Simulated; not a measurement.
This script for a convergence test of the plane-wave cutoff of Ag, space group Fm-3m with the program through its Python package holds a mistake.

The script, `ecut_ag.py`:
```python
# -*- coding: utf-8 -*-
'''Convergence of Ag with the plane-wave cutoff.'''

import csv
import warnings

import dft as az

warnings.simplefilter('ignore', az.DeckWarning)

ag = (
    az.Lattice.fcc(4.0855)
    .space_group(225)
    .atom('Ag', [0.0, 0.0, 0.0])
    .primitive()
)

setup = (
    ag.calculation()
    .occupations('fermi_dirac', width=0.1)
    .functional('pbesol')
    .scf(tolerance=1e-08)
    .kpoints(spacing=0.29)
    .relax()
    .elastic('clamped_ion')
    .band_table()
)

rows = []
for value in [250, 350, 450, 550]:
    r = setup.basis(value).run().report
    rows.append((value, r['free_energy_ev'] / len(r['lattice']['sites']), r['n_iterations'], r['gap_by_band_count_ev'], r['n_pw']))

with open('ecut.csv', 'w', newline='') as handle:
    writer = csv.writer(handle)
    writer.writerow(['cutoff (eV)', 'F/atom (eV)', 'iterations', 'gap by band count (eV)', 'plane waves'])
    writer.writerows([round(v, 5) if isinstance(v, float) else v for v in row] for row in rows)

# the last row is the reference
for row in rows[:-1]:
    shift = 1000 * (row[1] - rows[-1][1])
    print(f'{row[0]}: {shift:+.2f} meV/atom' + ('  (within 2 meV)' if abs(shift) < 2 else ''))
```

Running `python ecut_ag.py` prints:
```text
Traceback (most recent call last):
  File "ecut_ag.py", line 25, in <module>
    .elastic('clamped_ion')
     ~~~~~~~^^^^^^^^^^^^^^^
  ...
dft.errors.InputError: .elastic: this is already a relax run, and a run has one kind. Branch from the calculation before .relax(…) to get a elastic run with the same settings
```
(Library frames cut from the traceback.)

What is wrong, and how is it mended?

The fault: two kinds of run are asked of one calculation. The change:

```diff
--- before
+++ after
@@ -23,4 +23,2 @@
     .kpoints(spacing=0.29)
-    .relax()
-    .elastic('clamped_ion')
     .band_table()
```

With that change:

```console
$ python ecut_ag.py
250: +1289.56 meV/atom
350: +5.69 meV/atom
450: +0.58 meV/atom  (within 2 meV)
```

It writes `ecut.csv`:
```csv
cutoff (eV),F/atom (eV),iterations,gap by band count (eV),plane waves
250,-7520.94726,6,-8.80019,169
350,-7522.23114,6,-8.49526,259
450,-7522.23624,6,-8.49362,339
550,-7522.23682,6,-8.49372,531
```

Reading the output:
- The mesh is modest for a metal, so energies can be off by several to tens of meV an atom and pressures by half a GPa or more; differences at equal mesh fare better.
- A gap by band count of zero or less means overlapping bands, a metal, and at an odd count of electrons it is no gap at all.
- Levels are Kohn-Sham eigenvalues on this mesh, without spin-orbit coupling.
- Shifts are counted from the last row, which is itself no proven limit.
- The script silences the warnings on its input, which a real study should read.

(A comment or docstring line of the script was reworded after the run, the code is as it ran; lines on the test bed's own set-up are left out of the output.)
